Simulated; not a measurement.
**Energy landscape near a ScCu structure**

The calculation used an electronic-structure code, DFT PBEsol, scalar-relativistic, plane waves, PAW.

Cutoff 420 eV; k points 14×14×14 on the computed 2-atom cell (Γ-centred); Gaussian smearing, width 0.10 eV; no spin polarisation.

Reference cell:

```
Sc Cu
1.0
     3.25600    0.00000    0.00000
     0.00000    3.25600    0.00000
     0.00000    0.00000    3.25600
Sc Cu
1 1
Direct
  0.50000 0.50000 0.50000
  0.00000 0.00000 0.00000
```

Each variant moves atoms of this cell by the vectors given, if any (Å), and then applies a symmetric strain (tensor components, Cartesian axes). The reference cell isn't relaxed at this level. Energies are per atom at zero smearing, counted from the lowest variant. Pressure is positive in compression.

1. strain (xx yy zz yz xz xy, %) -3.97 -3.97 -3.97 0.00 0.00 0.00
2. strain (xx yy zz yz xz xy, %) 0.09 0.09 0.09 0.00 0.00 0.00
3. strain (xx yy zz yz xz xy, %) -0.45 -0.45 -0.45 0.00 0.00 0.00

```
result  ΔE (meV/atom) P (GPa)
     A            6.0    -4.12
     B            0.0    -2.77
     C           28.7     9.10
```

Problem. Which variant gave which result?

Solution. A is 2, B is 3, C is 1. The pressure falls as the cell grows: from the smallest volume to the largest the variants are 1, 3, 2.

Run times: 3 timed runs behind this (PBEsol single point; inputs of 2 atoms) took 10 to 18 s of wall time each, on one thread (processor not recorded). Launch command: `dft run input.yaml --threads 1 --pin off --max-ram 1331MiB --backend cpu --events-out ev --progress --plain --runs-dir out`. The program was a development build.
